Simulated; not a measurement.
A run on In2Se3 that went wrong

Someone meant to compute In2Se3 with r2SCAN, plane waves and PAW and wrote this input.

```yaml
crystal:
  lattice:
    - [3.9754087609, 0.0, 0.0]
    - [1.986098734, 3.4440312671, 0.0]
    - [0.0164400351, 0.028333768, 9.864078364]
  atoms:
    - { symbol: In, position: [0.33315194, 0.33416877, 0.8103707] }
    - { symbol: In, position: [0.66684806, 0.66583123, 0.1896293] }
    - { symbol: Se, position: [0.0, 0.0, 0.0] }
    - { symbol: Se, position: [0.3334388, 0.33118431, 0.32365472] }
    - { symbol: Se, position: [0.6665612, 0.66881569, 0.67634528] }
total_charge: 1
basis:
  ecutwfc: 500
kpoints:
  mp_grid: { grid: [10, 10, 4] }
hamiltonian:
  xc: r2scan
scf:
  occupations: { method: fixed }
output:
  forces: true
  stress: true
  eigenvalues: true
```

Command:

```bash
dft run input.yaml --threads 1 --pin off --max-ram 2560MiB --backend cpu --events-out ev --progress --plain --runs-dir out
```

The program printed:

```text
Error: inconsistent input (scf.occupations.method, magnetization): a σ = 0 step fill (method: fixed, or a smearing width below the step floor) cannot realise an odd electron count (73) without a locked total moment — the per-k integer fill puts the same N_el/2 bands in each spin channel …
```

**Question.** Which fault does the input hold?
A. An unconverged density accepted at the iteration limit
B. Lattice vectors in bohr read as angstrom
C. Cartesian positions typed as fractional ones
D. A charge on a gapped cell under fixed occupations
E. An atom listed twice

**Answer.** D. An odd number of electrons can't fill whole bands in two equal spin channels. The cure is a smearing, or a spin lock.

The change to the input:

```diff
 scf:
-  occupations: { method: fixed }
+  occupations: { method: gaussian, width: 0.05 }
```

The mended run converges, with a pressure of 0.20 GPa, a largest force of 0.146 eV/Å, no gap.

The mended run took 2.2 min on 1 thread of Oxide Virtual Turin-like Processor (Zen 5), on a shared host, peak memory 1.4 GiB.